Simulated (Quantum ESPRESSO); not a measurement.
# FeSi2 (Linzhiite) (P4/mmm) in Quantum ESPRESSO: reference runs

Reference runs on FeSi2 (Linzhiite): the cell as given.

Everything below comes from runs of Quantum ESPRESSO 7.5. Logs are shortened: lines on timing, memory, paths and dates and some standing lists are left out, and cuts for length are marked.

**1. Starting point**

It takes space group P4/mmm (No. 123, tetragonal). Conventional cell: a = 2.684 Å, b = 2.684 Å, c = 5.128 Å, α = 90.00°, β = 90.00°, γ = 90.00°. Fe (site symmetry 4/mmm) has 8 Si at 2.35 Å and 4 Fe at 2.68 Å as nearest neighbours. Around Si (site symmetry 4mm) lie 4 Fe at 2.35 Å and 5 Si at 2.36 to 2.68 Å.

**2. Single point, PBE, collinear spin, ferromagnetic start**

The input, pw.in:

```
&CONTROL
  calculation = 'scf'
  prefix = 'pwscf'
  outdir = './tmp'
  pseudo_dir = './pseudo'
  tprnfor = .true.
  tstress = .true.
  disk_io = 'low'
/
&SYSTEM
  ibrav = 0
  celldm(1) = 8
  nat = 3
  ntyp = 2
  ecutwfc = 64
  ecutrho = 782
  nbnd = 22
  occupations = 'smearing'
  smearing = 'fd'
  degauss = 0.00367493
  nspin = 2
  starting_magnetization(1) = 0.1875
  starting_magnetization(2) = 0
/
&ELECTRONS
  conv_thr = 6d-10
  electron_maxstep = 120
  mixing_beta = 0.3
/
ATOMIC_SPECIES
Fe    55.8450 Fe.pbe-spn-kjpaw_psl.0.2.1.UPF
Si    28.0850 Si.pbe-n-rrkjus_psl.1.0.0.UPF
CELL_PARAMETERS alat
  0.6340031148119   0.0000000000000   0.0000000000000
  0.0000000000000   0.6340031148119   0.0000000000000
  0.0000000000000   0.0000000000000   1.2113144458851
ATOMIC_POSITIONS crystal
Fe     0.0000000000    0.0000000000    0.0000000000
Si     0.5000000000    0.5000000000    0.7300000000
Si     0.5000000000    0.5000000000    0.2700000000
K_POINTS automatic
10 10 5 0 0 0
```

The input, pp_density.in:

```
&INPUTPP
  prefix = 'pwscf'
  outdir = './tmp'
  filplot = 'density.dat'
  plot_num = 0
/
&PLOT
  nfile = 1
  filepp(1) = 'density.dat'
  iflag = 3
  output_format = 6
  fileout = 'density.cube'
/
```

The input, pp_potential.in:

```
&INPUTPP
  prefix = 'pwscf'
  outdir = './tmp'
  filplot = 'potential.dat'
  plot_num = 11
/
&PLOT
  nfile = 1
  filepp(1) = 'potential.dat'
  iflag = 3
  output_format = 6
  fileout = 'potential.cube'
/
```

The input, pp_spin.in:

```
&INPUTPP
  prefix = 'pwscf'
  outdir = './tmp'
  filplot = 'spin.dat'
  plot_num = 6
/
&PLOT
  nfile = 1
  filepp(1) = 'spin.dat'
  iflag = 3
  output_format = 6
  fileout = 'spin.cube'
/
```

Potentials or basis: SSSP 1.3 efficiency PBE.

The run is started by

```sh
> OMP_NUM_THREADS=1 mpirun -n 2 pw.x -nk 2 -in pw.in > pw.out
> OMP_NUM_THREADS=1 mpirun -n 1 pp.x -in pp_density.in > pp_density.out
> OMP_NUM_THREADS=1 mpirun -n 1 pp.x -in pp_potential.in > pp_potential.out
> OMP_NUM_THREADS=1 mpirun -n 1 pp.x -in pp_spin.in > pp_spin.out
```

pw.out:

```text
This program is part of the open-source Quantum ESPRESSO suite
     for quantum simulation of materials; please cite
         "P. Giannozzi et al., J. Phys.:Condens. Matter 21 395502 (2009);
         "P. Giannozzi et al., J. Phys.:Condens. Matter 29 465901 (2017);
         "P. Giannozzi et al., J. Chem. Phys. 152 154105 (2020);
     in publications or presentations arising from this work. More details at

     file Fe.pbe-spn-kjpaw_psl.0.2.1.UPF: wavefunction(s)  3D renormalized
     Message from routine setup:
     using ibrav=0 with symmetry is DISCOURAGED, use correct ibrav instead
[... 6 lines left out ...]
     --------------------
     sticks:   dense  smooth     PW     G-vecs:    dense   smooth      PW
     Sum        1605     517    161                92035    17181    2971

     Using Slab Decomposition

     bravais-lattice index     =            0
     lattice parameter (alat)  =       8.0000  a.u.
     unit-cell volume          =     249.2927 (a.u.)^3
     number of atoms/cell      =            3
     number of atomic types    =            2
     number of electrons       =        24.00
     number of Kohn-Sham states=           22
     kinetic-energy cutoff     =      64.0000  Ry
     charge density cutoff     =     782.0000  Ry
     scf convergence threshold =      6.0E-10
     mixing beta               =       0.3000
     number of iterations used =            8  plain     mixing
     Exchange-correlation= PBE
                           (   1   4   3   4   0   0   0)

     celldm(1)=   8.000000  celldm(2)=   0.000000  celldm(3)=   0.000000
     celldm(4)=   0.000000  celldm(5)=   0.000000  celldm(6)=   0.000000

     crystal axes: (cart. coord. in units of alat)
               a(1) = (   0.634003   0.000000   0.000000 )
               a(2) = (   0.000000   0.634003   0.000000 )
               a(3) = (   0.000000   0.000000   1.211314 )

     reciprocal axes: (cart. coord. in units 2 pi/alat)
               b(1) = (  1.577279  0.000000  0.000000 )
               b(2) = (  0.000000  1.577279  0.000000 )
               b(3) = (  0.000000  0.000000  0.825549 )

     PseudoPot. # 1 for Fe read from file:
     Fe.pbe-spn-kjpaw_psl.0.2.1.UPF
     Pseudo is Projector augmented-wave + core cor, Zval = 16.0
     Generated using "atomic" code by A. Dal Corso  v.5.0.99 svn rev. 10869
     Shape of augmentation charge: PSQ
     Using radial grid of 1191 points,  6 beta functions with:
                l(1) =   0
                l(2) =   0
                l(3) =   1
                l(4) =   1
                l(5) =   2
                l(6) =   2
     Q(r) pseudized with 0 coefficients

     PseudoPot. # 2 for Si read from file:
     Si.pbe-n-rrkjus_psl.1.0.0.UPF
     Pseudo is Ultrasoft + core correction, Zval =  4.0
     Generated using "atomic" code by A. Dal Corso  v.5.1
     Using radial grid of 1141 points,  6 beta functions with:
                l(1) =   0
                l(2) =   0
                l(3) =   1
                l(4) =   1
                l(5) =   2
                l(6) =   2
     Q(r) pseudized with 0 coefficients

     atomic species   valence    mass     pseudopotential
     Fe               16.00    55.84500     Fe( 1.00)
     Si                4.00    28.08500     Si( 1.00)

     Starting magnetic structure
     atomic species   magnetization
     Fe              0.188
     Si              0.000

     16 Sym. Ops., with inversion, found

   Cartesian axes

     site n.     atom                  positions (alat units)
         1        Fe     tau(   1) = (   0.0000000   0.0000000   0.0000000  )
         2        Si     tau(   2) = (   0.3170016   0.3170016   0.8842595  )
         3        Si     tau(   3) = (   0.3170016   0.3170016   0.3270549  )

     number of k points=    63  Fermi-Dirac smearing, width (Ry)=  0.0037
                       cart. coord. in units 2pi/alat
        k(    1) = (   0.0000000   0.0000000   0.0000000), wk =   0.0020000
        k(    2) = (   0.0000000   0.0000000   0.1651099), wk =   0.0040000
        k(    3) = (   0.0000000   0.0000000   0.3302198), wk =   0.0040000
        k(    4) = (   0.0000000   0.1577279   0.0000000), wk =   0.0080000
        k(    5) = (   0.0000000   0.1577279   0.1651099), wk =   0.0160000
        k(    6) = (   0.0000000   0.1577279   0.3302198), wk =   0.0160000
[... 55 lines left out ...]
        k(   62) = (  -0.7886397  -0.7886397   0.1651099), wk =   0.0040000
        k(   63) = (  -0.7886397  -0.7886397   0.3302198), wk =   0.0040000

     Dense  grid:    92035 G-vectors     FFT dimensions: (  45,  45,  90)

     Smooth grid:    17181 G-vectors     FFT dimensions: (  25,  25,  50)

     Check: negative core charge=   -0.000006
     Generating pointlists ...
     new r_m :   0.2289 (alat units)  1.8313 (a.u.) for type    1
     new r_m :   0.2289 (alat units)  1.8313 (a.u.) for type    2

     Initial potential from superposition of free atoms

     starting charge      23.9984, renormalised to      24.0000
     Starting wfcs are   21 randomized atomic wfcs +    1 random wfcs
     Checking if some PAW data can be deallocated...

     Self-consistent Calculation

     iteration #  1     ecut=    64.00 Ry     beta= 0.30
     Davidson diagonalization with overlap
     ethr =  1.00E-02,  avg # of iterations =  5.5

     total energy              =    -351.89602818 Ry
     estimated scf accuracy    <       0.81891798 Ry

     total magnetization       =     0.98 Bohr mag/cell
     absolute magnetization    =     1.32 Bohr mag/cell

     iteration #  2     ecut=    64.00 Ry     beta= 0.30
     Davidson diagonalization with overlap
     ethr =  3.41E-03,  avg # of iterations =  1.9

     total energy              =    -351.90647607 Ry
     estimated scf accuracy    <       2.50363622 Ry

     total magnetization       =     1.05 Bohr mag/cell
     absolute magnetization    =     1.44 Bohr mag/cell

     iteration #  3     ecut=    64.00 Ry     beta= 0.30
     Davidson diagonalization with overlap
     ethr =  3.41E-03,  avg # of iterations =  1.3

     total energy              =    -352.15704018 Ry
     estimated scf accuracy    <       0.06391637 Ry

     total magnetization       =     1.00 Bohr mag/cell
     absolute magnetization    =     1.38 Bohr mag/cell

     iteration #  4     ecut=    64.00 Ry     beta= 0.30
     Davidson diagonalization with overlap
     ethr =  2.66E-04,  avg # of iterations =  1.9

     total energy              =    -352.17044425 Ry
     estimated scf accuracy    <       0.02458793 Ry

     total magnetization       =     0.57 Bohr mag/cell
     absolute magnetization    =     1.02 Bohr mag/cell

     iteration #  5     ecut=    64.00 Ry     beta= 0.30
     Davidson diagonalization with overlap
     ethr =  1.02E-04,  avg # of iterations =  1.4

     total energy              =    -352.17935171 Ry
     estimated scf accuracy    <       0.02017103 Ry

     total magnetization       =     0.50 Bohr mag/cell
     absolute magnetization    =     0.93 Bohr mag/cell

     iteration #  6     ecut=    64.00 Ry     beta= 0.30
     Davidson diagonalization with overlap
     ethr =  8.40E-05,  avg # of iterations =  1.1

     total energy              =    -352.18633499 Ry
     estimated scf accuracy    <       0.00608110 Ry

     total magnetization       =     0.21 Bohr mag/cell
     absolute magnetization    =     0.51 Bohr mag/cell

     iteration #  7     ecut=    64.00 Ry     beta= 0.30
     Davidson diagonalization with overlap
     ethr =  2.53E-05,  avg # of iterations =  1.8

     total energy              =    -352.18774721 Ry
     estimated scf accuracy    <       0.00096407 Ry

     total magnetization       =     0.17 Bohr mag/cell
     absolute magnetization    =     0.35 Bohr mag/cell

     iteration #  8     ecut=    64.00 Ry     beta= 0.30
     Davidson diagonalization with overlap
     ethr =  4.02E-06,  avg # of iterations =  4.1

     total energy              =    -352.18807142 Ry
     estimated scf accuracy    <       0.00022034 Ry

     total magnetization       =     0.16 Bohr mag/cell
     absolute magnetization    =     0.28 Bohr mag/cell

     iteration #  9     ecut=    64.00 Ry     beta= 0.30
     Davidson diagonalization with overlap
     ethr =  9.18E-07,  avg # of iterations =  2.8

     total energy              =    -352.18830015 Ry
     estimated scf accuracy    <       0.00005518 Ry

     total magnetization       =     0.14 Bohr mag/cell
     absolute magnetization    =     0.20 Bohr mag/cell

     iteration # 10     ecut=    64.00 Ry     beta= 0.30
     Davidson diagonalization with overlap
     ethr =  2.30E-07,  avg # of iterations =  2.8

     total energy              =    -352.18833923 Ry
     estimated scf accuracy    <       0.00002630 Ry

     total magnetization       =     0.12 Bohr mag/cell
     absolute magnetization    =     0.16 Bohr mag/cell

     iteration # 11     ecut=    64.00 Ry     beta= 0.30
     Davidson diagonalization with overlap
     ethr =  1.10E-07,  avg # of iterations =  1.7

     total energy              =    -352.18833380 Ry
     estimated scf accuracy    <       0.00002302 Ry

     total magnetization       =     0.13 Bohr mag/cell
     absolute magnetization    =     0.18 Bohr mag/cell

     iteration # 12     ecut=    64.00 Ry     beta= 0.30
     Davidson diagonalization with overlap
     ethr =  9.59E-08,  avg # of iterations =  1.3

     total energy              =    -352.18831777 Ry
     estimated scf accuracy    <       0.00002824 Ry

     total magnetization       =     0.14 Bohr mag/cell
     absolute magnetization    =     0.19 Bohr mag/cell

     iteration # 13     ecut=    64.00 Ry     beta= 0.30
     Davidson diagonalization with overlap
     ethr =  9.59E-08,  avg # of iterations =  2.0

     total energy              =    -352.18837538 Ry
     estimated scf accuracy    <       0.00000367 Ry

     total magnetization       =     0.11 Bohr mag/cell
     absolute magnetization    =     0.15 Bohr mag/cell

     iteration # 14     ecut=    64.00 Ry     beta= 0.30
     Davidson diagonalization with overlap
     ethr =  1.53E-08,  avg # of iterations =  2.2

     total energy              =    -352.18838298 Ry
     estimated scf accuracy    <       0.00000038 Ry

     total magnetization       =     0.10 Bohr mag/cell
     absolute magnetization    =     0.14 Bohr mag/cell

     iteration # 15     ecut=    64.00 Ry     beta= 0.30
     Davidson diagonalization with overlap
     ethr =  1.57E-09,  avg # of iterations =  4.3

     total energy              =    -352.18838793 Ry
     estimated scf accuracy    <       0.00000013 Ry

     total magnetization       =     0.10 Bohr mag/cell
     absolute magnetization    =     0.13 Bohr mag/cell

     iteration # 16     ecut=    64.00 Ry     beta= 0.30
     Davidson diagonalization with overlap
     ethr =  5.39E-10,  avg # of iterations =  2.1

     total energy              =    -352.18838946 Ry
     estimated scf accuracy    <       0.00000002 Ry

     total magnetization       =     0.10 Bohr mag/cell
     absolute magnetization    =     0.13 Bohr mag/cell

     iteration # 17     ecut=    64.00 Ry     beta= 0.30
     Davidson diagonalization with overlap
     ethr =  8.52E-11,  avg # of iterations =  3.6

     total energy              =    -352.18839063 Ry
     estimated scf accuracy    <          4.1E-09 Ry

     total magnetization       =     0.10 Bohr mag/cell
     absolute magnetization    =     0.13 Bohr mag/cell

     iteration # 18     ecut=    64.00 Ry     beta= 0.30
     Davidson diagonalization with overlap
     ethr =  1.72E-11,  avg # of iterations =  2.3

     total energy              =    -352.18839114 Ry
     estimated scf accuracy    <          1.3E-09 Ry

     total magnetization       =     0.10 Bohr mag/cell
     absolute magnetization    =     0.13 Bohr mag/cell

     iteration # 19     ecut=    64.00 Ry     beta= 0.30
     Davidson diagonalization with overlap
     ethr =  5.50E-12,  avg # of iterations =  2.3

     Magnetic moment per site  (integrated on atomic sphere of radius R)
     atom   1 (R=0.229)  charge= 14.4368  magn=  0.1045
     atom   2 (R=0.229)  charge=  1.8451  magn= -0.0025
     atom   3 (R=0.229)  charge=  1.8451  magn= -0.0025

     End of self-consistent calculation

     Number of k-points >= 100: set verbosity='high' to print the bands.

     the Fermi energy is    14.2723 ev

!    total energy              =    -352.18839155 Ry
     estimated scf accuracy    <          1.8E-10 Ry
     smearing contrib. (-TS)   =      -0.00065851 Ry
     internal energy E=F+TS    =    -352.18773304 Ry

     The total energy is F=E-TS. E is the sum of the following terms:
     one-electron contribution =    -207.12956087 Ry
     hartree contribution      =     117.33685059 Ry
     xc contribution           =     -47.47054904 Ry
     ewald contribution        =    -138.77309946 Ry
     one-center paw contrib.   =     -76.15137426 Ry

     total magnetization       =     0.10 Bohr mag/cell
     absolute magnetization    =     0.13 Bohr mag/cell

     convergence has been achieved in  19 iterations

     Forces acting on atoms (cartesian axes, Ry/au):

     atom    1 type  1   force =     0.00000000    0.00000000    0.00000000
     atom    2 type  2   force =     0.00000000    0.00000000   -0.01917842
     atom    3 type  2   force =     0.00000000    0.00000000    0.01917842

     Total force =     0.027122     Total SCF correction =     0.000002

     Computing stress (Cartesian axis) and pressure

          total   stress  (Ry/bohr**3)                   (kbar)     P=       32.48
   0.00027566   0.00000000   0.00000000           40.55        0.00        0.00
   0.00000000   0.00027566   0.00000000            0.00       40.55        0.00
   0.00000000   0.00000000   0.00011115            0.00        0.00       16.35

=------------------------------------------------------------------------------=
   JOB DONE.
=------------------------------------------------------------------------------=
```

Wall time 88 s (2 MPI ranks of Intel Xeon 6975P-C (Granite Rapids), shared host); peak memory 0.58 GiB.

Results:

| Item | Value |
| --- | --- |
| Free energy | -4791.7672 eV |
| Pressure | 3.2 GPa |
| Largest force | 0.493 eV/Å |
| Band gap on the k mesh | none (metal or under the smearing width) |
| Net moment | 0.10 μB per cell |
| Absolute moment | 0.13 μB per cell |
| Site moments | Fe +0.10; Si -0.00 μB |
| Valence electrons inside the program's atomic spheres | Fe 14.44; Si 1.85 |

Forces on the atoms (eV/Å):
```
Fe   0.000  0.000  0.000
Si   0.000  0.000 -0.493
Si   0.000  0.000  0.493
```
